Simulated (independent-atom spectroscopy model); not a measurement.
# Photoelectron survey of RbCO₂

Material: RbCO₂, density 3.342 g/cm³ (from a cell in the Crystallography Open Database). Simulated survey. Each area is atoms × Dirac-Hartree-Slater cross section × dipole angular factor (unpolarised light) × TPP-2M mean free path, with flat transmission and tabulated elemental binding energies, so there are no chemical shifts. The TPP-2M gap parameter is set to 0, which shortens the paths if the solid is an insulator. Listed are full shells bound by more than 14 eV, with kinetic energy above 150 eV and area above 1 % of the strongest (a doublet is listed only if both partners pass the cuts on binding and kinetic energy, and then whole if its stronger partner passes 1 %); Auger lines and the 2s levels of N, O and F are left out, and shallow levels are bands in real solids.

Conditions: photon energy 1253.6 eV, 45° between source and analyser.

Peaks as binding energy (eV) (assignment, relative intensity): 15.3 (Rb 4p3/2, 10.1), 16.3 (Rb 4p1/2, 5.3), 18.0 (C 2s, 1.2), 30.5 (Rb 4s, 5.5), 112.0 (Rb 3d5/2, 74.6), 113.0 (Rb 3d3/2, 51.0), 239.1 (Rb 3p3/2, 85.2), 248.7 (Rb 3p1/2, 43.5), 284.2 (C 1s, 21.8), 326.7 (Rb 3s, 31.6), 532.0 (O 1s, 100.0).
